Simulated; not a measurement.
Structures of InAs: which is lowest?

Plane-wave DFT with scalar-relativistic PAW potentials, cutoff 420 eV, Γ-centred meshes chosen by cell and gap, Gaussian smearing with energies taken to zero width. Every cell was relaxed (cell and atoms) in a run of its own, within the symmetry of its start. Functional: PBEsol.

Relaxed structures (starts from databases or built by putting these elements on another compound's sites):
A. F-43m, 2 atoms in the computed cell, a = 6.087 Å; sites (symmetry × multiplicity) In -43m × 4, As -43m × 4; start: database
B. Fm-3m, 2 atoms in the computed cell, a = 5.653 Å; sites (symmetry × multiplicity) In m-3m × 4, As m-3m × 4; start: database
C. P6_3mc, 4 atoms in the computed cell, a = 4.295 Å, c = 7.058 Å; sites (symmetry × multiplicity) In 3m. × 2, As 3m. × 2; start: database

Question: Rank them by energy. Could pressure change the order?

Answer:
| structure | group | E − E(lowest) (meV/atom) | V (Å³/atom) | gap on mesh (eV) |
| --- | --- | --- | --- | --- |
| A | F-43m | 0.0 | 28.19 | 0.00 |
| C | P6_3mc | 7.9 | 28.18 | 0.00 |
| B | Fm-3m | 141 | 22.58 | 0.00 |

A is lowest, 8 meV/atom under C. B is denser by 5.61 Å³/atom, so pressure favours it: ΔE/ΔV, with ΔE in eV and 1 eV/Å³ = 160.2 GPa, gives about 4.0 GPa for equal enthalpy if both cells were rigid, a rough figure since the two compress differently. Other structures may lie lower than all of these, and vibrations aren't counted.

Run times: 3 timed runs behind this (PBEsol cell relaxation; inputs of 2 to 4 atoms) needed 46 s to 1.7 min of wall time each, on 1 to 2 threads of various AMD EPYC and Intel Xeon processors. Launch command of the longest: `dft run input.yaml --threads 1 --pin off --max-ram 2560MiB --backend cpu --events-out ev --progress --plain --runs-dir out`. The hosts were shared, so the times are rough. The program was a development build.
